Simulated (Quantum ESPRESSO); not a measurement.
Crystal: Mg2Ge.

```
Ge Mg
1.0
     0.00000    3.18900    3.18900
     3.18900    0.00000    3.18900
     3.18900    3.18900    0.00000
Ge Mg
1 2
Cartesian
  0.0000 0.0000 0.0000
  4.7835 4.7835 4.7835
  1.5945 1.5945 1.5945
```

Base run:

| Quantity | Value |
| --- | --- |
| Program | Quantum ESPRESSO 7.5 |
| Functional | AM05 |
| Potentials or basis | GBRV 1.5 PBE |
| Cutoff | 612 eV |
| Density cutoff | 4898 eV |
| k mesh | 4 × 4 × 4, shifted |
| Occupations | fermi-dirac, width 0.05 eV |
| Spin | no spin polarisation |

Its results: pressure -0.4 GPa; electronic dielectric tensor (diagonal) 19.29.

After a change of settings the same cell gave: pressure 0.9 GPa; electronic dielectric tensor (diagonal) 18.78. Which change was it?
A. functional from AM05 to PBEsol; potentials or basis from GBRV 1.5 PBE to GBRV 1.5 PBEsol
B. functional from AM05 to BLYP
C. functional from AM05 to WC
D. functional from AM05 to PBE

D.

PBE binds less tightly than AM05, so the same cell stands under more pressure.

Caveats: the potentials were made for another functional, which shifts forces and pressure (some runs).

Run times: 6 timed runs behind this (inputs of 3 atoms) needed 3.3 to 3.7 min of wall time each (median 3.6 min), on one thread of AMD EPYC 7R43 (Zen 3). The hosts were shared with other jobs, which can slow a run.
